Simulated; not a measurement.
Geometry optimisation: input, command and trajectory.

```yaml
crystal:
  lattice:
    - [5.4700937585, 5.4700937585, -5.4700937585]
    - [-5.4700937585, -5.4700937585, -5.4700937585]
    - [-5.4700937585, 5.4700937585, 5.4700937585]
  atoms:
    - { symbol: Bi, position: [0.24549283, -0.0044598664, -0.0046265279] }
    - { symbol: Si, position: [0.5021299066, 0.7449963067, -0.000799787] }
    - { symbol: Si, position: [0.7497223496, 0.4995736849, -0.0008100683] }
    - { symbol: Si, position: [0.7497180576, -0.000445558, 0.4991988113] }
    - { symbol: Si, position: [-0.0048484479, -0.000420193, 0.2516318546] }
    - { symbol: Si, position: [0.2497680731, 0.7450122983, 0.2516368089] }
    - { symbol: Si, position: [0.5043289248, 0.5065475649, 0.2538176629] }
    - { symbol: Si, position: [0.7566997129, 0.2541676147, 0.2538000486] }
    - { symbol: Si, position: [-0.0048526676, 0.25198954, -0.000795316] }
    - { symbol: Si, position: [0.5021346847, -0.0004243423, 0.7446298232] }
    - { symbol: Si, position: [0.7427420571, 0.7471968072, 0.7468312818] }
    - { symbol: Si, position: [-0.0026637327, 0.7471953161, 0.4922243149] }
    - { symbol: Si, position: [0.2496729472, 0.4995478365, 0.4991791149] }
    - { symbol: Si, position: [0.5043204694, 0.2541754304, 0.5061732768] }
    - { symbol: Si, position: [-0.0026630341, 0.4925871364, 0.7468312091] }
    - { symbol: Si, position: [0.2497681834, 0.2520012393, 0.744644478] }
    - { symbol: Si, position: [0.2508697247, 0.2795823215, -0.0009883616] }
    - { symbol: Si, position: [0.532171637, 0.0049104402, 0.0032530948] }
    - { symbol: Si, position: [0.7512143431, 0.7476248426, -0.0007744043] }
    - { symbol: Si, position: [0.7482612397, 0.2461340505, 0.4977428804] }
    - { symbol: Si, position: [0.0031292844, 0.2515071866, 0.2511382523] }
    - { symbol: Si, position: [0.2482117101, -0.0015978679, 0.2759722055] }
    - { symbol: Si, position: [0.5016935366, 0.7529848926, 0.2511497988] }
    - { symbol: Si, position: [0.7482616259, 0.4981088679, 0.2457640194] }
    - { symbol: Si, position: [-0.0022143762, 0.5010841913, -0.0007549017] }
    - { symbol: Si, position: [0.5016984054, 0.2515248933, 0.7526237651] }
    - { symbol: Si, position: [0.7512107116, -0.0004146291, 0.7472510236] }
    - { symbol: Si, position: [-0.0022143297, -0.0003907538, 0.5007214631] }
    - { symbol: Si, position: [0.2497348937, 0.7476195022, 0.5006988567] }
    - { symbol: Si, position: [0.4962736104, 0.4981194068, 0.4977550111] }
    - { symbol: Si, position: [-0.0307470344, 0.7153590188, 0.7147886105] }
    - { symbol: Si, position: [0.249730832, 0.5010588081, 0.7472477382] }
  host:
    lattice:
      - [0.0, 2.7350468793, 2.7350468793]
      - [2.7350468793, 0.0, 2.7350468793]
      - [2.7350468793, 2.7350468793, 0.0]
    atoms:
      - { symbol: Si, position: [0.75, 0.75, 0.75] }
      - { symbol: Si, position: [0.5, 0.5, 0.5] }
total_charge: 1
basis:
  ecutwfc: 420
  xc_grid: 2
kpoints:
  mp_grid: { grid: [2, 2, 2], shift: [0.5, 0.5, 0.5] }
hamiltonian:
  xc: pbe
scf:
  occupations: { method: gaussian, width: 0.01 }
output:
  forces: true
  stress: false
  eigenvalues: true
  charged_corrections:
    defect_position: [0.25, 0.0, 0.0]
    epsilon: [[12.9823, 0.0, 0.0], [0.0, 12.9823, 0.0], [0.0, 0.0, 12.9823]]
  write_density: true
  write_potential: true
  elf: true
  volumetric_format: npy
relax:
  adjacent_minimum: "off"
  f_tol: 0.025
  max_steps: 45
```

```bash
dft run input.yaml --threads 4 --pin off --max-ram 8192MiB --backend cpu --events-out ev --progress --plain --runs-dir out
```

These are results of an electronic-structure code, DFT PBE, scalar-relativistic, plane waves, PAW, not measurements.

The cell holds a point defect: Bi on a Si site (a), charge +1.

Of 4 frames 3 are shown, positions in Å and forces in eV/Å; the SCF threshold varies from step to step.

```xyz
32
Lattice="5.4701 5.4701 -5.4701 -5.4701 -5.4701 -5.4701 -5.4701 5.4701 5.4701" Properties=species:S:1:pos:R:3:forces:R:3 pbc="T T T" step=1 free_energy_over_end_meV_per_atom=1.28
Bi    1.3926    1.3420   -1.3438   -0.0414    0.0560   -0.2334
Si   -1.3241   -1.3329   -6.8263   -0.1201   -0.0776   -0.1600
Si    1.3728    1.3639   -6.8382    0.0029   -0.0049   -0.0119
Si    1.3728    6.8341   -1.3679    0.0027    0.0029    0.0045
Si   -1.4007    1.3522    1.4053   -0.0136   -0.0299    0.0440
Si   -4.0855   -1.3326   -4.0651    0.0089    0.0053    0.0138
Si   -1.4005    1.3763   -4.1412   -0.0307    0.0484   -0.0295
Si    1.3606    4.1372   -4.1412   -0.2631    0.1927   -0.2033
Si   -1.4006   -1.4093   -1.3562    0.0355    0.0101   -0.0642
Si   -1.3241    6.8222    1.3288   -0.0670    0.0668    0.0075
Si   -4.1096    4.0609   -4.0649    0.1406    0.0621   -0.0690
Si   -6.7943   -1.4093   -1.3801    0.1734   -0.1323   -0.1530
Si   -4.0974    1.3637   -1.3678    0.0001   -0.0038    0.0034
Si   -1.4005    4.1371   -1.3802    0.0509   -0.0687    0.0531
Si   -6.7943    1.3762    1.4053    0.1627    0.1360    0.1166
Si   -4.0855    4.0611    1.3285    0.0442   -0.0375   -0.0584
Si   -0.1517   -0.1625   -2.9070    0.0987    0.1093    0.3255
Si    2.8664    2.9020   -2.9201    0.3382   -0.3381    0.5356
Si    0.0239    0.0154   -8.2030    0.0114    0.0143    0.0288
Si    0.0240    5.4694   -2.7167    0.0154    0.0182    0.0291
Si   -2.7324    0.0151   -0.0191   -0.0098    0.0139   -0.0203
Si   -0.1431    2.8761    0.1606    0.0217    0.0252   -0.1782
Si   -2.7484   -0.0008   -5.4894    0.0049    0.0077   -0.0151
Si    0.0240    2.7127   -5.4734    0.0126   -0.0198   -0.0296
Si   -2.7490   -2.7572   -2.7330   -0.0322   -0.0094    0.0319
Si   -2.7485    5.4854   -0.0033    0.0159   -0.0017   -0.0175
Si    0.0239    8.1990   -0.0194    0.0183   -0.0091   -0.0232
Si   -2.7490    2.7290    2.7532   -0.0337   -0.0122    0.0177
Si   -5.4623    0.0154   -2.7168    0.0099    0.0182    0.0181
Si   -2.7329    2.7127   -2.7167   -0.0150   -0.0124    0.0206
Si   -7.9912   -0.1713    0.1651   -0.5528   -0.0105    0.0422
Si   -5.4623    2.7127   -0.0194    0.0103   -0.0189   -0.0258
32
Lattice="5.4701 5.4701 -5.4701 -5.4701 -5.4701 -5.4701 -5.4701 5.4701 5.4701" Properties=species:S:1:pos:R:3:forces:R:3 pbc="T T T" step=2 free_energy_over_end_meV_per_atom=0.41
Bi    1.3702    1.3683   -1.3986    0.0641   -0.0833    0.3773
Si   -1.3240   -1.3351   -6.8256   -0.0273   -0.0235   -0.0098
Si    1.3758    1.3609   -6.8368   -0.0022    0.0030    0.0188
Si    1.3761    6.8321   -1.3655   -0.0021   -0.0051   -0.0028
Si   -1.3967    1.3535    1.4051   -0.0140   -0.0308    0.0012
Si   -4.0856   -1.3349   -4.0678    0.0206    0.0018    0.0053
Si   -1.3937    1.3771   -4.1344   -0.0316   -0.0031   -0.0428
Si    1.3635    4.1289   -4.1335   -0.0708    0.0933   -0.0976
Si   -1.3970   -1.4101   -1.3562   -0.0006    0.0128    0.0142
Si   -1.3254    6.8221    1.3311    0.0004    0.0067   -0.0046
Si   -4.1093    4.0618   -4.0660    0.0370    0.0342   -0.0354
Si   -6.7975   -1.4058   -1.3795    0.0481   -0.0441   -0.0253
Si   -4.0954    1.3599   -1.3646    0.0027    0.0015   -0.0015
Si   -1.3950    4.1310   -1.3829    0.0000    0.0075    0.0373
Si   -6.7975    1.3750    1.4018    0.0373    0.0349    0.0311
Si   -4.0857    4.0648    1.3308    0.0214   -0.0312   -0.0274
Si   -0.1351   -0.1473   -2.8776   -0.1712   -0.1511   -0.1470
Si    2.8781    2.8752   -2.8807    0.2706    0.1152   -0.0978
Si    0.0253    0.0151   -8.2000   -0.0165   -0.0184   -0.0343
Si    0.0260    5.4711   -2.7162   -0.0191   -0.0265   -0.0249
Si   -2.7314    0.0111   -0.0154    0.0163   -0.0125    0.0198
Si   -0.1345    2.8703    0.1431   -0.0573    0.0748    0.0012
Si   -2.7428    0.0006   -5.4860    0.0019   -0.0149    0.0167
Si    0.0256    2.7121   -5.4762   -0.0136    0.0168    0.0289
Si   -2.7501   -2.7580   -2.7309    0.0290    0.0151   -0.0364
Si   -2.7424    5.4812   -0.0057   -0.0053   -0.0026    0.0189
Si    0.0260    8.1963   -0.0195   -0.0180    0.0157    0.0247
Si   -2.7505    2.7283    2.7540    0.0304    0.0201   -0.0188
Si   -5.4604    0.0153   -2.7160   -0.0194   -0.0212   -0.0189
Si   -2.7351    2.7104   -2.7150    0.0240    0.0185   -0.0217
Si   -8.0488   -0.1462    0.1407   -0.1177   -0.0212    0.0252
Si   -5.4597    2.7113   -0.0194   -0.0170    0.0176    0.0260
32
Lattice="5.4701 5.4701 -5.4701 -5.4701 -5.4701 -5.4701 -5.4701 5.4701 5.4701" Properties=species:S:1:pos:R:3:forces:R:3 pbc="T T T" step=4 free_energy_over_end_meV_per_atom=0.00
Bi    1.3743    1.3626   -1.3682    0.0007   -0.0012    0.0023
Si   -1.3231   -1.3347   -6.8264    0.0002    0.0013    0.0021
Si    1.3744    1.3627   -6.8383   -0.0006    0.0006   -0.0002
Si    1.3745    6.8328   -1.3681   -0.0008    0.0003   -0.0005
Si   -1.3985    1.3512    1.4048   -0.0016   -0.0017    0.0003
Si   -4.0839   -1.3339   -4.0659    0.0013   -0.0005    0.0028
Si   -1.3985    1.3756   -4.1406   -0.0010   -0.0005   -0.0025
Si    1.3620    4.1358   -4.1411   -0.0024    0.0019   -0.0018
Si   -1.3984   -1.4101   -1.3562   -0.0018    0.0009    0.0017
Si   -1.3232    6.8214    1.3293    0.0016   -0.0027   -0.0016
Si   -4.1082    4.0606   -4.0658   -0.0003   -0.0018    0.0025
Si   -6.7932   -1.4100   -1.3803    0.0013   -0.0009   -0.0016
Si   -4.0957    1.3624   -1.3679   -0.0005    0.0019   -0.0017
Si   -1.3985    4.1354   -1.3806   -0.0002    0.0017    0.0004
Si   -6.7933    1.3755    1.4047    0.0015    0.0001    0.0016
Si   -4.0840    4.0607    1.3287    0.0023   -0.0032    0.0000
Si   -0.1439   -0.1550   -2.8863   -0.0018   -0.0003   -0.0008
Si    2.8916    2.8811   -2.8862    0.0035    0.0011   -0.0004
Si    0.0253    0.0142   -8.2028    0.0005   -0.0002    0.0002
Si    0.0253    5.4686   -2.7170   -0.0002    0.0013   -0.0011
Si   -2.7309    0.0140   -0.0192   -0.0005   -0.0009    0.0002
Si   -0.1437    2.8809    0.1498   -0.0013    0.0014    0.0000
Si   -2.7465   -0.0015   -5.4894    0.0000    0.0012   -0.0002
Si    0.0257    2.7115   -5.4739   -0.0013    0.0013   -0.0001
Si   -2.7476   -2.7580   -2.7328    0.0011   -0.0003   -0.0002
Si   -2.7466    5.4843   -0.0038   -0.0006    0.0002   -0.0005
Si    0.0256    8.1974   -0.0196   -0.0011   -0.0010    0.0010
Si   -2.7476    2.7278    2.7530    0.0014   -0.0011   -0.0009
Si   -5.4607    0.0143   -2.7169    0.0016   -0.0005   -0.0009
Si   -2.7319    2.7119   -2.7170   -0.0011   -0.0004   -0.0006
Si   -8.0474   -0.1552    0.1501   -0.0011    0.0009   -0.0004
Si   -5.4604    2.7115   -0.0196    0.0011    0.0013    0.0011
```

It took 40 s on 4 threads of Arm Neoverse V2 (shared host), peak memory 1.5 GiB.

Spin–orbit coupling is left out, which can shift energies with elements as heavy as these.